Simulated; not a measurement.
CsAu (Pm-3m) from a database structure, relaxed with r2SCAN, was run in a plane-wave code under altered settings. All numbers are computed, without spin polarisation but where a row says otherwise.

```yaml
crystal:
  lattice:
    - [4.27667, 0.00000, 0.00000]
    - [0.00000, 4.27667, 0.00000]
    - [0.00000, 0.00000, 4.27667]
  atoms:
    - { symbol: Cs, position: [0.00000, 0.00000, 0.00000] }
    - { symbol: Au, position: [0.50000, 0.50000, 0.50000] }
```

The base run's other keys:
```yaml
kpoints:
  mp_grid: { grid: [4, 4, 4] }
hamiltonian:
  xc: hse06
scf:
  occupations: { method: fixed }
  n_extra_bands: 4
```

It takes 13 iterations with 1551 plane waves at 420 eV and 10 k points, and leaves a mean stress of +0.92 GPa. The gap over this mesh is 1.183 eV. It ran on 4 threads of Arm Neoverse V1 (shared host).

Outcomes, with energy and stress as changes against the base:
```
                                    setting    outcome  ΔF (meV/atom)  Δ mean stress (GPa)  gap on the mesh (eV)  iterations  wall time
  PBE hybrid, exx coeff 0.75, omega 0.1 1/Å  converged              –                  0.0                 2.329          20       15 s
      PBE hybrid, exx coeff 0.4, unscreened  converged              –                 -0.1                 2.261          17       14 s
PBE hybrid, exx coeff 0.4, omega 0.2078 1/Å  converged              –                  0.0                 1.303          15       14 s
                         basis.ecutwfc: 600  converged           -1.8                  0.0                 1.183          12       23 s
```
A dash marks a value that wasn't obtained or can't be compared. Stress is positive in compression. The base took 12 s.

- PBE hybrid, exx coeff 0.75, omega 0.1 1/Å. That is 75 % exact exchange, screened with ω = 0.1 1/Å, against HSE06's 25 % screened at 0.208 1/Å. The mean stress moves by 0.0 GPa and the gap on the mesh by +1.146 eV (to 2.329). Totals of different functionals aren't comparable. The program warns that on this mesh the truncation of the exchange isn't bounded, so part of the change can be an error of the mesh.
- PBE hybrid, exx coeff 0.4, unscreened. That is 40 % exact exchange, at all ranges, against HSE06's 25 % screened at 0.208 1/Å. The mean stress moves by -0.1 GPa and the gap on the mesh by +1.078 eV (to 2.261). Totals of different functionals aren't comparable.
- PBE hybrid, exx coeff 0.4, omega 0.2078 1/Å. That is 40 % exact exchange, screened with ω = 0.2078 1/Å, against HSE06's 25 % screened at 0.208 1/Å. The mean stress moves by 0.0 GPa and the gap on the mesh by +0.120 eV (to 1.303). Totals of different functionals aren't comparable.
- basis.ecutwfc: 600. 2553 plane waves in place of 1551. The free energy moves by -1.8 meV an atom, the mean stress by 0.0 GPa and the gap on the mesh by 0.000 eV (to 1.183). The base cutoff was converged to that degree.

No spin-orbit coupling is included; it can move band edges with weight on the heavy atoms by tenths of an eV.

The stress of a hybrid is loosely converged in these runs.

The meshes of the hybrids are coarse, so their gaps aren't converged to the digits shown.
